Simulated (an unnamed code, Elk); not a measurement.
Files that Elk wrote for AgI, in atomic units. Computed with DFT, PBE, all-electron APW+lo, Dirac cores, scalar-relativistic bands in Elk 11.2.3 with local patches.

```xyz
2
Lattice="0.0000 3.2365 3.2365 3.2365 0.0000 3.2365 3.2365 3.2365 0.0000" Properties=species:S:1:pos:R:3 pbc="T T T"
Ag    0.0000    0.0000    0.0000
I     4.8548    4.8548    4.8548
```

The cell is COD entry 9008829, as deposited and not checked against the literature; nothing was relaxed. It differs from other determinations.

Sampling and basis: a Γ-centred 7×7×7 k mesh, Fermi–Dirac smearing of 0.0136 eV, R·Kmax = 8 on the mean sphere radius, lmax = 10, no spin polarisation; the unnamed code's LAPW agrees with Elk's plain run of this crystal within 0.15 eV in the gap (where the two part, Elk's levels and gaps are left out).

EVALCORE.OUT

```
Species :    1 (Ag), atom :    1
 n =  1, l =  0, k =  1 :   -930.0851341    
 n =  2, l =  0, k =  1 :   -136.6838575    
 n =  2, l =  1, k =  1 :   -126.9982655    
 n =  2, l =  1, k =  2 :   -120.5546584    
 n =  3, l =  0, k =  1 :   -24.84184093    
 n =  3, l =  1, k =  1 :   -20.98944884    
 n =  3, l =  1, k =  2 :   -19.85218573    
 n =  3, l =  2, k =  2 :   -13.03446460    
 n =  3, l =  2, k =  3 :   -12.80542974    
Species :    2 (I), atom :    1
 n =  1, l =  0, k =  1 :   -1210.995193    
 n =  2, l =  0, k =  1 :   -186.7846775    
 n =  2, l =  1, k =  1 :   -175.2250049    
 n =  2, l =  1, k =  2 :   -164.2463678    
 n =  3, l =  0, k =  1 :   -37.45773613    
 n =  3, l =  1, k =  1 :   -32.67994849    
 n =  3, l =  1, k =  2 :   -30.61381186    
 n =  3, l =  2, k =  2 :   -22.19976213    
 n =  3, l =  2, k =  3 :   -21.76530471    
 n =  4, l =  0, k =  1 :   -6.325329629    
 n =  4, l =  1, k =  1 :   -4.658401267    
 n =  4, l =  1, k =  2 :   -4.256216680
```

LINENGY.OUT

```
Species : 1 (Ag), atom : 1
 APW functions :
  l = 0, energy derivative = 0 :   0.1500000000    
  l = 1, energy derivative = 0 :   0.1500000000    
  l = 2, energy derivative = 0 :   0.1500000000    
  l = 3, energy derivative = 0 :   0.1500000000    
  l = 4, energy derivative = 0 :   0.1500000000    
  l = 5, energy derivative = 0 :   0.1500000000    
  l = 6, energy derivative = 0 :   0.1500000000    
  l = 7, energy derivative = 0 :   0.1500000000    
  l = 8, energy derivative = 0 :   0.1500000000    
  l = 9, energy derivative = 0 :   0.1500000000    
  l = 10, energy derivative = 0 :   0.1500000000    
 local-orbital functions :
  l.o. = 1, l = 0, energy derivative = 0 :   0.1500000000    
  l.o. = 1, l = 0, energy derivative = 1 :   0.1500000000    
  l.o. = 2, l = 1, energy derivative = 0 :   0.1500000000    
  l.o. = 2, l = 1, energy derivative = 1 :   0.1500000000    
  l.o. = 3, l = 2, energy derivative = 0 :   0.1500000000    
  l.o. = 3, l = 2, energy derivative = 1 :   0.1500000000    
  l.o. = 4, l = 0, energy derivative = 0 :   0.1500000000    
  l.o. = 4, l = 0, energy derivative = 0 :   -3.222636469    
  l.o. = 5, l = 1, energy derivative = 0 :   0.1500000000    
  l.o. = 5, l = 1, energy derivative = 0 :   -1.881247928    
  l.o. = 6, l = 2, energy derivative = 0 :   0.1500000000    
  l.o. = 6, l = 2, energy derivative = 0 :   0.3006047354E-01
Species : 2 (I), atom : 1
 APW functions :
  l = 0, energy derivative = 0 :   0.1500000000    
  l = 1, energy derivative = 0 :   0.1500000000    
  l = 2, energy derivative = 0 :   0.1500000000    
  l = 3, energy derivative = 0 :   0.1500000000    
  l = 4, energy derivative = 0 :   0.1500000000    
  l = 5, energy derivative = 0 :   0.1500000000    
  l = 6, energy derivative = 0 :   0.1500000000    
  l = 7, energy derivative = 0 :   0.1500000000    
  l = 8, energy derivative = 0 :   0.1500000000    
  l = 9, energy derivative = 0 :   0.1500000000    
  l = 10, energy derivative = 0 :   0.1500000000    
 local-orbital functions :
  l.o. = 1, l = 0, energy derivative = 0 :   0.1500000000    
  l.o. = 1, l = 0, energy derivative = 1 :   0.1500000000    
  l.o. = 2, l = 1, energy derivative = 0 :   0.1500000000    
  l.o. = 2, l = 1, energy derivative = 1 :   0.1500000000    
  l.o. = 3, l = 2, energy derivative = 0 :   0.1500000000    
  l.o. = 3, l = 2, energy derivative = 1 :   0.1500000000    
  l.o. = 4, l = 2, energy derivative = 0 :   0.1500000000    
  l.o. = 4, l = 2, energy derivative = 0 :   -1.540211199    
  l.o. = 5, l = 0, energy derivative = 0 :   0.1500000000    
  l.o. = 5, l = 0, energy derivative = 0 :  -0.1520752943
```

Q: The reference level, the valence-band top, lies at 0.10772 Ha. How far below it, in eV, is the 3p1/2 level of the first atom?

A: 574.08 eV.

Wall times with 2 atoms in the input: unnamed code, 31 s on one thread of Intel Xeon Platinum 8259CL (Skylake/Cascade Lake). The times give a sense of scale. Some hosts were shared, so the times are rough. The unnamed code was a development build.
